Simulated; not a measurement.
**TiO2: from supercell energies to defect levels (F on the O site)**

Computed with DFT PBE+U, scalar-relativistic, plane waves, PAW. (420 eV cutoff, 2×2×2 k-mesh, shifted by half a step, Gaussian smearing of 0.01 eV, collinear spin in charge 0 alone, U_eff Ti 4.0 eV on d shells)

Host crystal, relaxed:

```xyz
6
Lattice="-1.9090 1.9090 4.8876 1.9090 -1.9090 4.8876 1.9090 1.9090 -4.8876" Properties=species:S:1:pos:R:3 pbc="T T T"
Ti    0.0000    0.0000    0.0000
Ti    0.0000    1.9090    2.4438
O     0.0000    1.9090    4.4506
O     0.0000    0.0000    2.0068
O     0.0000    1.9090    0.4370
O     0.0000    0.0000    7.7683
```

The F on the O site was set at (0.955, 0.455, 0.500) of the host cell, in a supercell of 30 sites (356 Å³), relaxed at fixed cell in each charge q, from a start with the atoms near it displaced at random. The host's Kohn–Sham gap is 2.62 eV and its static dielectric constant 36.2 (mean). For each charge: the supercell's free energy over the neutral one with q electrons exchanged at the valence band top, F(q) − F(0) + qE_v; the image-charge term; and the term that aligns the potential far from the defect with the host's.

With moments and this functional the run may sit in a state above the lowest one.

| q | F(q) − F(0) + qE_v (eV) | image charge (eV) | alignment (eV) |
| --- | --- | --- | --- |
| +1 | -2.465 | 0.084 | -0.104 |
| 0 | 0.000 | 0.000 | 0.000 |
| -1 | 3.651 | 0.084 | -0.510 |

Problem. Add the terms and find the levels between neighbouring charges, ε(q/q′) = [A(q′) − A(q)]/(q − q′), with and without the two corrections.

Solution. A(q): -2.485 eV for +1, 0.000 eV for 0, 3.226 eV for -1.
| level | corrected (eV over E_v) | uncorrected (eV) |
| --- | --- | --- |
| (+1/0) | 2.48 | 2.46 |
| (0/-1) | 3.23 | 3.65 |

As a check, a point charge in a simple cubic cell of this volume has q²αe²/(2εL) = 0.080 q² eV (e² = 14.40 eV Å, α = 2.837, L = 7.09 Å); the shape of the real cell and the anisotropy of ε can change it somewhat. The term grows as q², so it pushes donor levels down and acceptor levels up.

Problem. Which of these charges is lowest with the Fermi level at the valence band top, at mid-gap and at the conduction band bottom?

Solution. The line A(q) + qE_F that lies lowest gives the charge: +1 at E_F = 0.00 eV, +1 at E_F = 1.31 eV, 0 at E_F = 2.62 eV. (0/-1) falls outside this Kohn–Sham gap, so the change of charge isn't reached within it; the real gap is usually wider and may hold a localised level, while a level that comes from a carrier in the host's bands only marks the band edge and moves with it. In charge -1 the cell has partly filled levels, from a carrier spread over the host's bands, a defect level that the small cell broadens into a band, or a degenerate defect level, so the levels beside it are doubtful. In charge -1 the extra carrier may sit in the host's bands, sampled away from their edge; a term of -0.61 eV would put the level beside it at that edge (it also undoes corrections that don't apply to a spread carrier) and isn't included above. Charges beyond those computed could lie lower near the band edges.

Wall time of the runs with 30 atoms in the input, where recorded: PBE+U single point, 7.2 s on 4 threads of Arm Neoverse V2; PBE+U relaxation (3 runs), 1.8 to 10 min each on 4 threads of Intel Xeon Platinum 8259CL (Skylake/Cascade Lake). Launch command: `dft run input.yaml --threads 4 --pin off --max-ram 10240MiB --backend cpu --events-out ev --progress --plain --runs-dir out`. Each time covers all that its run computed. The machines were shared, and the program was a development build.
